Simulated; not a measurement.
# Ti$_{3}$Al$_{5}$ (P4/mmm), a vibration from a frozen displacement

Method: DFT PBEsol, scalar-relativistic, plane waves, PAW. The runs took a 420 eV cutoff, a Γ-centred 10×10×6 mesh and Gaussian smearing (0.15 eV). No spin polarisation. Energies are free energies at this smearing, counted from the undisturbed cell; pressure is positive in compression.

Reference structure (relaxed at this level; it needn't be the usual structure):

```yaml
crystal:
  lattice:
    - [3.88330, 0.00000, 0.00000]
    - [0.00000, 3.88330, 0.00000]
    - [0.00000, 0.00000, 8.29688]
  atoms:
    - { symbol: Ti, position: [0.00000, 0.00000, 0.50000] }
    - { symbol: Ti, position: [0.50000, 0.50000, 0.00000] }
    - { symbol: Ti, position: [0.50000, 0.50000, 0.50000] }
    - { symbol: Al, position: [0.00000, 0.50000, 0.25235] }
    - { symbol: Al, position: [0.00000, 0.50000, 0.74765] }
    - { symbol: Al, position: [0.50000, 0.00000, 0.25235] }
    - { symbol: Al, position: [0.50000, 0.00000, 0.74765] }
    - { symbol: Al, position: [0.00000, 0.00000, 0.00000] }
```

Atom 1 (Ti) is moved by x along the Cartesian unit vector (0.000, 1.000, 0.000); the cell and all other atoms stay fixed. The cell's volume is 125.12 Å³; the moved atoms weigh 47.867 u together and the others 230.642 u. Some rows repeat others by symmetry and weren't run.

| x (Å) | ΔE (meV/cell) | total force on the moved atoms along the move (eV/Å) | pressure (GPa) |
| --- | --- | --- | --- |
| -0.3000 | 479.80 | 3.1869 | 1.2455 |
| -0.2700 | 388.84 | 2.8764 | 1.0186 |
| -0.2400 | 307.27 | 2.5607 | 0.8108 |
| -0.2100 | 235.22 | 2.2420 | 0.6238 |
| -0.1800 | 172.77 | 1.9216 | 0.4591 |
| -0.1500 | 119.93 | 1.6007 | 0.3178 |
| -0.1200 | 76.73 | 1.2798 | 0.2009 |
| -0.0900 | 43.15 | 0.9592 | 0.1091 |
| -0.0600 | 19.17 | 0.6392 | 0.0432 |
| 0.0000 | 0.00 | 0.0000 | -0.0098 |
| 0.0600 | 19.17 | -0.6392 | 0.0432 |
| 0.0900 | 43.15 | -0.9592 | 0.1091 |
| 0.1200 | 76.73 | -1.2798 | 0.2009 |
| 0.1500 | 119.93 | -1.6007 | 0.3178 |
| 0.1800 | 172.77 | -1.9216 | 0.4591 |
| 0.2100 | 235.22 | -2.2420 | 0.6238 |
| 0.2400 | 307.27 | -2.5607 | 0.8108 |
| 0.2700 | 388.84 | -2.8764 | 1.0186 |
| 0.3000 | 479.80 | -3.1869 | 1.2455 |

Q: What frequency belongs to this motion?

A: The force constant is k = −dF/dx = 10.653 eV/Å², from the parabola through x = -0.0600, 0 and 0.0600. In every cell the moved atoms swing against the rest, so the mass is μ = m₁m₂/(m₁ + m₂) = 39.640 u, and ν̃ = 521.5 cm⁻¹ × √(|k|/μ) = 270 cm⁻¹. The pattern needn't be a normal mode: ν̃² is then a weighted mean of the squared nonzero frequencies at the zone centre of this cell, so it lies between the lowest and the highest of them.

Q: How far does the harmonic law reach?

A: At x = -0.300 Å, kx²/2 = 479.40 meV against the computed 479.80 meV (+0.1 %): the well is still close to harmonic there.

Q: The pressure changes with x². What does that say about the frequency under compression?

A: With E = k(V)x²/2, k ∝ V^(−2γ) and x scaling with the cell as V^(1/3), P − P0 = −∂E/∂V = (2γ − 2/3) ΔE/V. At x = 0.0900 Å, V(P − P0) = 125.12 × 0.11894 / 160.2 eV = 92.88 meV and ΔE = 43.15 meV, so γ = 1/3 + V(P − P0)/(2ΔE) = 1.41. This is the Grüneisen parameter of the motion under uniform scaling of the cell: shrinking the cell evenly by 1 % in volume raises the frequency by about 1.41 %.

In a metal these slopes depend on the k mesh and the smearing.

The titanium atom sits in a stiff, almost parabolic well, with a restoring force at every displacement computed. Inversion symmetry at its site removes the odd terms from the energy, so anharmonicity can enter only through even orders. As the atom moves, the contacts ahead of it shorten and stiffen while those behind lengthen and soften, and these changes largely cancel. The force per unit displacement first rises very slightly and then falls back, which suggests quartic and higher terms of opposite sign.

The cancellation doesn't extend to the pressure, which rises with displacement in either direction. The positive Grüneisen parameter of 1.41 has the usual origin: compression shortens the contacts, and the steeper short-range repulsion raises the force constant. Vibration along this coordinate therefore favours a larger cell, probably with contributions from both Ti–Ti and Ti–Al contacts, which the total force can't separate. Because the frequency of 270 cm⁻¹ reflects an average over squared mode frequencies, the positive curvature doesn't rule out a soft mode, even at the zone centre.

Time and hardware: 10 of the runs behind this (PBEsol single point; inputs of 8 atoms) took 7.4 to 13 s of wall time each (median 13 s), on 2 threads of Intel Xeon 6975P-C (Granite Rapids). Launch command: `dft run input.yaml --threads 2 --pin off --max-ram 5120MiB --backend cpu --events-out ev --progress --plain --runs-dir out`. The hosts were shared, so the times are rough. The program was a development build.
